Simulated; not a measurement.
Theory: DFT r2SCAN, scalar-relativistic, plane waves, PAW. Settings: cutoff 500 eV, Γ-centred meshes no coarser than 0.19 Å⁻¹ for metals and 0.3 Å⁻¹ for insulators (2π included), Gaussian smearing.

Temperature and zero-point effects are left out. Larger cells and other orderings weren't all tried, so the list isn't exhaustive. For metals, differences of a few meV/atom aren't resolved. No run is spin-polarised.

4 distinct structures were compared, and only named types are asked about.

(1) Which is lower for GaN, the wurtzite or the caesium chloride structure, and by how much?

(2) Which is lower for GaN, the zinc blende or the caesium chloride structure, and by how much?

## Answers

(1) The wurtzite structure, by 1824 meV/atom. It takes 11.4 Å³/atom against 9.8.

(2) The zinc blende structure, by 1817 meV/atom. It takes 11.4 Å³/atom against 9.8.

Run times: 16 of the runs behind this (r2SCAN cell relaxation) took 3 s to 7.7 min of wall time each (median 19 s), on 1 to 8 threads of various AMD EPYC, Arm Neoverse and Intel Xeon processors (where recorded). Some shared hosts; development build.
